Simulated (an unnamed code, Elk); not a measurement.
**InTe (Fm-3m): two all-electron programs compared**

```
In Te
1.0
     0.00000    3.08000    3.08000
     3.08000    0.00000    3.08000
     3.08000    3.08000    0.00000
In Te
1 1
Direct
  0.00000 0.00000 0.00000
  0.50000 0.50000 0.50000
```

Cell and positions are as listed in the database, not relaxed. Both programs use PBEsol, scalar-relativistic bands, a 6×6×6 mesh for the density and a 12×12×12 mesh for the levels. Elk 11.2.3 with local patches: APW+lo, RKmax 7.5, extra and conduction local orbitals on the fine mesh. The unnamed code: LAPW with a basis error target of 1 meV/atom.

Q: How do the interband spectra along x compare, as means of ε₂ over windows of 3 eV (independent particles; Gaussian lines of σ = 0.15 eV in the unnamed code, Lorentzian lines of half width 0.11 eV in Elk)?

A: 

```
window (eV)   Elk  unnamed  unnamed/Elk
     3 to 6  7.96    8.12        1.02
     6 to 9  2.91    2.92        1.01
    9 to 12  0.87    0.83        0.96
   12 to 15  0.36    0.34        0.93
   15 to 18  0.38    0.37        0.99
   18 to 21  0.32    0.32        0.99
   21 to 24  0.21    0.20        0.98
```

Lorentzian tails move some weight between windows, most of all next to a gap or a strong peak.

Keep in mind: coarse k mesh; filled d bands lie too high at this level, so their transitions start too early; these sums move with the mesh, by several per cent and more for small sheets; Fermi surface not resolved by the mesh.

Wall time with 2 atoms in the input: PBEsol band structure in the unnamed code, 89 s, on one thread of Arm Neoverse V2. Time covers all that its run computed. The hosts were shared with other jobs. The unnamed code was a development build.
